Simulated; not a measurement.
BaO, one cell by several methods

```
Ba O
1.0
     4.75922    0.00000    0.00000
     0.00000    4.75922    0.00000
     0.00000    0.00000    3.95136
Ba O
2 2
Direct
  0.00000 0.50000 0.27246
  0.50000 0.00000 0.72754
  0.50000 0.50000 0.00000
  0.00000 0.00000 0.00000
```

Atom numbers follow the list: Ba1, Ba2, O3, O4.

The conventional cell has a = 4.759 Å, b = 4.759 Å, c = 3.951 Å, α = 90.00°, β = 90.00°, γ = 90.00°. Around Ba (atom 1) lie 4 O at 2.61 Å. O (atom 3) is surrounded by 4 Ba at 2.61 Å.

Structure from Materials Project entry mp-7487 (possibly hypothetical), not relaxed further.

No spin–orbit coupling, which matters for the heavy atoms here.

Levels of theory: DFT, LDA, PAW with the program's default frozen-core files, scalar-relativistic; DFT, LDA, all-electron PAW with datasets made for the crystal, scalar-relativistic; DFT, LDA, all-electron LAPW, scalar-relativistic.

For PAW: a Γ-centred 5×5×6 k mesh, Fermi–Dirac smearing of 0.02 eV, cutoff 420 eV, no spin polarisation; the PAW files were made with PBE, and the program remakes their frozen cores for this functional. The crystal-made all-electron datasets (AE datasets) take a cutoff of 380 eV at this cell. LAPW targets a basis error of 0.5 meV/atom. The runs share mesh, smearing and spin set-up. Plane-wave (PAW) pressures include the program's estimate of the Pulay term.

Stress and pressure are positive in compression.

Levels count from the top of the valence band.

```csv
quantity,PAW,AE datasets,LAPW
pressure (GPa),-7.07,-7.05,-7.05
stress xx (GPa),-7.92,-7.90,-7.90
stress zz (GPa),-5.37,-5.36,-5.36
"force on Ba1, z (eV/Å)",-0.456,-0.454,-0.454
band gap (eV),2.621,2.622,2.622
highest filled level at Z (eV),-0.576,-0.577,-0.577
lowest empty level at Z (eV),5.242,5.243,5.243
highest filled level at M (eV),-0.271,-0.272,-0.272
lowest empty level at M (eV),3.419,3.419,3.419
highest filled level at Γ (eV),-0.086,-0.086,-0.086
lowest empty level at Γ (eV),2.621,2.622,2.622
```

Timing: 3 timed runs behind this (inputs of 4 atoms) took 17 to 27 s of wall time each, on one thread (processor not recorded). Launch command: `dft run input.yaml --threads 1 --pin off --max-ram 4096MiB --backend cpu --events-out ev --progress --plain --runs-dir out`. The program was a development build.
